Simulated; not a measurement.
A series in volume per atom on ScAs

All results are calculated. Periodic Kohn-Sham DFT of a crystal at fixed atoms; pressure and stress are positive in compression; the energy is the free energy less that of spherical unpolarised free atoms; site moments are those in the method's own spheres, positive along +z.

Cell of the first row (space group Fm-3m, No. 225):
```
CELL_PARAMETERS angstrom
0.00000 2.68560 2.68560
2.68560 0.00000 2.68560
2.68560 2.68560 0.00000
ATOMIC_POSITIONS crystal
Sc 0.00000 0.00000 0.00000
As 0.50000 0.50000 0.50000
```

Settings of every row: method all-electron LAPW; functional PBEsol; relativity scalar; k mesh 10x10x10; filling fermi-dirac; smearing width 0.05 eV; basis error target 0.5 meV/atom; nucleus gaussian.

Atom start moment: 0 on all atoms.

Limits: the cell comes from a prototype or a list of computed structures and needn't be the stable phase.

```csv
row,volume per atom (Å³),energy less free atoms (eV/atom),pressure (GPa)
1,19.371,-6.4302,2.074
2,20.184,?,?
3,20.596,-6.4241,-3.403
4,21.008,-6.4134,-4.896
5,21.832,-6.3814,-7.455
```

Question: what energy less free atoms and pressure should row 2 give?

Worked fit of energy less free atoms. Take u = (V_r/V)^(2/3) − 1 with V_r = 20.802 Å³ an atom, which is twice the finite (Eulerian) strain; such expansions in the strain, on which the Birch-Murnaghan equation of state is built, carry the rest volume and the bulk modulus. The shown rows have u = 0.04866, 0.00666, -0.00655, -0.0317. Least squares give energy less free atoms = −6.41923 − 0.8115 × u + 12.045 × u² eV/atom; a straight line predicts inner rows, each left out in turn, worse (root mean square 0.012 against 3.2e-06 eV/atom). All shown rows lie on it to the printed digit. Its lowest point lies at u = 0.0337, or V = 19.79 Å³ an atom, and the curvature there gives the bulk modulus at fixed shape and fractions, B = (4/9)(1 + u)² E″(u)/V = 92.6 GPa. The withheld row has u = 0.02031, so the fit gives −6.41923 − 0.8115 × (0.02031) + 12.045 × (0.02031)² = -6.4307 eV/atom.

The calculation gave -6.4307 eV/atom. The fit meets it to the printed digit.

Worked fit of pressure. Take u = (V_r/V)^(2/3) − 1 with V_r = 20.802 Å³ an atom, which is twice the finite (Eulerian) strain; such expansions in the strain, on which the Birch-Murnaghan equation of state is built, carry the rest volume and the bulk modulus. The shown rows have u = 0.04866, 0.00666, -0.00655, -0.0317. Least squares give pressure = −4.1693 + 113.361 × u + 306.99 × u² GPa; a straight line predicts inner rows, each left out in turn, worse (root mean square 0.31 against 0.0052 GPa). The rows lie off it by 0.000, -0.002, 0.003, -0.001. The pressure vanishes at u = 0.0337, or V = 19.79 Å³ an atom, and there the bulk modulus at fixed shape and fractions is B = −V dP/dV = (2/3)(1 + u) dP/du = 92.4 GPa. The withheld row has u = 0.02031, so the fit gives −4.1693 + 113.361 × (0.02031) + 306.99 × (0.02031)² = -1.740 GPa.

The calculation gave -1.747 GPa. The fit lies 0.007 GPa (0.073 % of the column's range) above it; its largest miss of a shown row is 0.003 GPa.

Time and hardware: 5 timed runs behind this (inputs of 2 atoms) needed 5.5 to 10 s of wall time each (median 5.9 s), on one thread (processor not recorded). Launch command: `dft run input.yaml --threads 1 --pin off --max-ram 2048MiB --backend cpu --events-out ev --progress --plain --runs-dir out`. The program was a development build.
